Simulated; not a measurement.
BaMn2Sb2:

```
Ba Sb Mn
1.0
    -2.26515    2.26515    6.47191
     2.26515   -2.26515    6.47191
     2.26515    2.26515   -6.47191
Ba Sb Mn
1 2 2
Direct
  0.00000 0.00000 0.00000
  0.36377 0.36377 0.00000
  0.63623 0.63623 0.00000
  0.25000 0.75000 0.50000
  0.75000 0.25000 0.50000
```

The cell is a database's computed one.

Base run:

- Program: an electronic-structure code
- Functional: PBE
- Potentials or basis: built-in PAW
- Cutoff: 420 eV (not typed: the program's choice for these potentials)
- k mesh: 8 × 8 × 8
- Occupations: fermi-dirac, width 0.05 eV
- Spin: no spin polarisation

Its results: band gap on the k mesh none (metal or under the smearing width); pressure -8.5 GPa; largest force 1.604 eV/Å.

The run is repeated on the same cell with these changes: spin from no spin polarisation to collinear spin, random start. What comes out?

Band gap on the k mesh none (metal or under the smearing width); pressure 0.2 GPa; net moment 0.00 μB per cell; site moments Ba -0.00; Sb -0.00; Mn -3.67, +3.67 μB; largest force 0.029 eV/Å.

Caveats: forces of over 1 eV/Å show positions far from the minimum, so gaps and moduli don't describe the material at rest (some runs).

Of two timed runs behind this (PBE single point; inputs of 5 atoms), the shorter took 10 s of wall time and the longer 57 s, on 2 threads of Arm Neoverse V2. Launch command: `dft run input.yaml --threads 2 --pin off --max-ram 5632MiB --backend cpu --events-out ev --progress --plain --runs-dir out`. The hosts were shared, and the program was a development build.
